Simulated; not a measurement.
This run on ThTe needs a look.

File input.yaml:

```yaml
crystal:
  lattice:
    - [3.838, 0.0, 0.0]
    - [0.0, 3.838, 0.0]
    - [0.0, 0.0, 3.838]
  atoms:
    - { symbol: Th, position_ang: [1.919, 1.919, 1.919] }
    - { symbol: Te, position_ang: [0.0, 0.0, 0.0] }
hamiltonian:
  xc: pbe0
  pseudopotentials: { kind: nc }
  dispersion: d3bjatm
magnetization:
  spin_polarized: true
kpoints:
  mp_grid: { grid: [4, 4, 4] }
scf:
  occupations: { method: gaussian, width: 0.1 }
  n_extra_bands: 6
  max_iter: 80
output:
  force: true
  stress: true
  eigenvalues: true
  dos: { projected: false, de: 0.05 }
```

Potentials or basis: NC.

Launch:

```bash
$ dft run input.yaml --threads 2 --pin off --max-ram 5120MiB --backend cpu --events-out ev --progress --plain --runs-dir out
```

Output:

```text
Error: YAML parse error: error: line 22 column 3: unknown field `force`, expected one of write_density, write_potential, write_potential_components, volumetric_format, write_bands, fatbands, populations, hubbard, elf, band_densities, bader, dos, optics, efg, charged_corrections, wannier, polarization, topological_invariants, transmission, current_voltage, crpa, pair_interaction, rpa_energy, embedding, core_levels, xc_energy_on_converged_density, boltztrap, local_orbitals, orbitals, eigenstates, states_by_energy, atomic_orbital_hamiltonian, active_space, given_orbital_levels, support_matrices, forces, stress, cutoff_correction, eigenvalues, band_residual_tolerance, publish_guard_bands
  --> <input>:22:3
   |
20 |   max_iter: 80
21 | output:
22 |   force: true
   |   ^ unknown field `force`, expected one of write_density, write_potential, write_potential_components, volumetric_format, write_bands, fatbands, populations, hubbard, elf, band_densities, bader, dos, optics, efg, charged_corrections, wannier, polarization, topological_invariants, transmission, current_voltage, crpa, pair_interaction, rpa_energy, embedding, core_levels, xc_energy_on_converged_density, boltztrap, local_orbitals, orbitals, eigenstates, states_by_energy, atomic_orbital_hamiltonian, active_space, given_orbital_levels, support_matrices, forces, stress, cutoff_correction, eigenvalues, band_residual_tolerance, publish_guard_bands
23 |   stress: true
24 |   eigenvalues: true
   |
```

Problem. What happened, and what is wrong with the input?

Solution. The input was rejected before any iteration. The input holds a flaw that was put in on purpose: a misspelt key (output.forces = force).

Timing: the run behind this (2 atoms in its input) lasted 0.03 s of wall time on 2 threads of Arm Neoverse V1. The host was shared, so the time is rough. The program was a development build.
